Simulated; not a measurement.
Take a crystal in which Ir has been replaced by Ta on all its sites, with the cell rescaled by a rough guess (in some cases also distorted within its space group) and nothing relaxed:

```
Ta W
1.0
     4.68770    0.00000    0.00000
     0.00000    2.90612    0.00000
     0.00000    0.00000    5.06571
Ta W
2 2
Direct
  0.25000 0.50000 0.66700
  0.75000 0.50000 0.33300
  0.25000 0.00000 0.16700
  0.75000 0.00000 0.83300
```

All numbers below come from an electronic-structure code, DFT PBEsol, scalar-relativistic, plane waves, PAW.

Settings: cutoff 420 eV, Γ-centred mesh 10×14×8 on the computed 4-atom cell, Gaussian smearing of 0.10 eV; no spin polarisation.

Problem. Will this cell want to expand or contract, and how hard?

Solution. The pressure is -4.3 GPa (positive in compression), so the cell would contract.

Problem. Is it a metal on this mesh?

Solution. Yes, a band crosses the Fermi level.

Problem. What is its energy against the elements in their standard states?

Solution. +0.501 eV/atom at this unrelaxed geometry, with the elements in the same functional.

Spin-orbit coupling is left out, which matters for the bands of heavy elements.

Time and hardware: 3 timed runs behind this took 3.8 to 14 s of wall time each, on one thread (processor not recorded). For example: PBEsol single point, 14 s. Launch command of the longest: `dft run input.yaml --threads 1 --pin off --max-ram 1331MiB --backend cpu --events-out ev --progress --plain --runs-dir out`. The program was a development build.
